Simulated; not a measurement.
**Calculated Ir-191 nuclear quadrupole resonance for IrO2**

Cell: a COD entry, its atoms then relaxed with PBE in this cell.

Space group P4_2/mnm (No. 136); a = 4.4990, c = 3.1460 Å.

```csv
site,Wyckoff,site symmetry,x,y,z
Ir,2a,m.mm,0.0000,0.0000,0.0000
O,4f,m.2m,0.3079,0.3079,0.0000
```

One atom of each set is listed.

Method: Kohn–Sham DFT, PBE, plane waves and PAW, scalar-relativistic, collinear spin, 420 eV cutoff, Γ-centred 10×10×15 k-points, Fermi–Dirac smearing 0.05 eV. Start moments as typed (μB): 1 on each Ir, none on the rest.

Ir-191: I = 3/2, Q = 816.0 mb (year-2017 value). Static lattice, zero field.

Question: Predict the zero-field Ir-191 lines of each site.

Answer: For I = 3/2 there is one line, ν = (|C_Q|/2)(1 + η²/3)^½.

```csv
site,atoms,V_zz (10²¹ V/m²),C_Q (MHz),η,line frequencies (MHz)
Ir,2,-12.90,-254,0.54,133.2
```

Question: And for Ir-193 (I = 3/2, Q = 751.0 mb) on Ir?

Answer: C_Q scales with Q to -234 MHz, with lines at 122.6 MHz.

At this cell the PBE pressure is 7 GPa, so with PBE the cell would grow if it were relaxed. With no gap above 0.1 eV, as in a metal, the gradients can converge slowly in k. Spin–orbit coupling is left out, which by the program's warning shifts gradients at and beside heavy atoms such as Ir by some per cent, and by up to a factor of two. Semilocal functionals can leave a metal where correlation in the d or f shell opens a gap in the real compound, and that would change the values at and beside Ir. The start moments die out, and the run ends without spin.

The relaxation (4 steps) took 55 s of wall time (55 s of CPU time) and 0.97 GiB at its peak, on 1 thread of Intel Xeon 6975P-C (Granite Rapids) (x86_64; 16 cores open to the job, memory cap 3.0 GiB, no GPU), a shared host with a load of 0.1 a core.
